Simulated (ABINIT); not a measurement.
Si:

```
CELL_PARAMETERS angstrom
-1.62691 1.62691 1.32033
1.62691 -1.62691 1.32033
1.62691 1.62691 -1.32033
ATOMIC_POSITIONS crystal
Si 0.00000 0.00000 0.00000
```

This isn't the form of Si at room conditions, which is diamond.

Base run:

```yaml
Program: ABINIT 10.8.3 (patched build)
Functional: WC
Potentials_or_basis: unnamed-code PAW PBE default generated set, frozen core
Cutoff: 419 eV
k_mesh: 10 × 10 × 10
Occupations: fermi-dirac, width 0.05 eV
Spin: no spin polarisation
```

Its results: band gap on the k mesh none (metal or under the smearing width); pressure 2.2 GPa.

**Question.** The run is repeated on the same cell with these changes: functional from WC to PBE; potentials or basis from unnamed-code PAW PBE default generated set, frozen core to PseudoDojo NC SR PBE v0.4.1 standard; cutoff from 419 eV to 381 eV. What comes out?

**Answer.** Band gap on the k mesh none (metal or under the smearing width); pressure 3.8 GPa.

Caveats: the PAW data sets were made with another functional, which shifts forces and pressure a little (some runs); the atomic spheres overlap (some runs).

Wall-clock times: PBE single point, 3.5 s; WC single point, 8.1 s. They ran on one thread of Arm Neoverse V1. Launch command: `abinit run.abi > log 2>&1`. The times give a sense of scale, and aren't a controlled comparison. The hosts were shared with other jobs.
